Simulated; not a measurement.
Space group P-3m1 (No. 164). a = 4.013 Å, b = 4.013 Å, c = 6.813 Å, α = 90.00°, β = 90.00°, γ = 120.00°
```tsv
atom	site	symmetry	x	y	z
Ca	1a	-3m.	0.0000	0.0000	0.0000
Zn	2d	3m.	0.3333	0.6667	0.6332
P	2d	3m.	0.3333	0.6667	0.2635
```

Equation of state of this CaZn2P2 structure (not necessarily the ground state), with shape and atoms relaxed at each volume where symmetry leaves them free. Theory: DFT r2SCAN, scalar-relativistic, plane waves, PAW.

Settings: cutoff 500 eV, Γ-centred mesh 12×12×4 on the computed 5-atom cell, Gaussian smearing of 0.02 eV; no spin polarisation.

```json
{"V (Å³/atom)": "16.724", "E − E(largest V) (meV/atom)": "41.21", "P (GPa)": "12.31", "gap on mesh (eV)": "0.96"}
{"V (Å³/atom)": "17.294", "E − E(largest V) (meV/atom)": "4.41", "P (GPa)": "8.48", "gap on mesh (eV)": "1.01"}
{"V (Å³/atom)": "17.865", "E − E(largest V) (meV/atom)": "-19.77", "P (GPa)": "5.20", "gap on mesh (eV)": "1.05"}
{"V (Å³/atom)": "18.435", "E − E(largest V) (meV/atom)": "-33.16", "P (GPa)": "2.40", "gap on mesh (eV)": "1.08"}
{"V (Å³/atom)": "19.005", "E − E(largest V) (meV/atom)": "-37.31", "P (GPa)": "0.00", "gap on mesh (eV)": "1.12"}
{"V (Å³/atom)": "19.575", "E − E(largest V) (meV/atom)": "-33.54", "P (GPa)": "-2.06", "gap on mesh (eV)": "1.14"}
{"V (Å³/atom)": "20.145", "E − E(largest V) (meV/atom)": "-22.98", "P (GPa)": "-3.83", "gap on mesh (eV)": "1.17"}
{"V (Å³/atom)": "20.905", "E − E(largest V) (meV/atom)": "0.00", "P (GPa)": "-5.79", "gap on mesh (eV)": "1.20"}
```

Problem. Fit a third-order Birch–Murnaghan equation to E(V).

Solution. V0 = 19.00 Å³/atom, B0 = 74 GPa, B0' = 4.1.

The gaps are read on the mesh, which can miss the band edges, so they can be too wide.

Wall times with 5 atoms in the input, where recorded: r2SCAN fixed-volume relaxation (7 runs), 89 s to 2.1 min each; r2SCAN cell relaxation, 2.9 min. They ran on one thread of Arm Neoverse V1. Launch command: `dft run input.yaml --threads 1 --pin off --max-ram 2560MiB --backend cpu --events-out ev --progress --plain --runs-dir out`. The times give a sense of scale, and aren't a controlled comparison. The hosts were shared with other jobs. The program was a development build.
